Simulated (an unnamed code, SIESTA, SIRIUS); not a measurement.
**BiTeBr: 3 runs at one level of theory**

```
CELL_PARAMETERS angstrom
4.30963 0.00000 0.00000
-2.15481 3.73224 0.00000
0.00000 0.00000 6.80777
ATOMIC_POSITIONS crystal
Bi 0.00000 0.00000 0.00615
Te 0.33333 0.66667 0.26093
Br 0.66667 0.33333 0.73292
```

The cell is a database's computed one, not the measured one.

Alike in all runs: task band structure; functional PBEsol; k mesh 7 × 7 × 4; occupations fermi-dirac, width 0.05 eV; no spin polarisation; no spin-orbit coupling. Pressure is positive in compression and, in plane waves, holds the error of the finite cutoff. Gaps are the smaller of the mesh's and the band path's.

```csv
program and potentials,plane-wave cutoff (eV),notes,band gap (eV),pressure (GPa),largest force (eV/Å)
"unnamed code, all-electron LAPW, scalar-relativistic",-,-,1.17,-1.06,0.111
"SIRIUS, all-electron FP-LAPW, apw+lo standard",-,-,?,-,?
"SIESTA, files PseudoDojo sr-pbesol-0.4.1-standard, DZP (energy shift 0.003 Ry; two zetas on semicore shells)",-,atomic basis,1.22,-0.31,0.310
```

Q: Estimate from the other rows what the run with SIRIUS, all-electron FP-LAPW, apw+lo standard gave.

A: Band gap 1.17 eV; largest force 0.112 eV/Å. The other rows, which needn't bracket it: band gap 1.17 to 1.22; pressure -1.06 to -0.31; largest force 0.111 to 0.310.

The unnamed code was a development build.
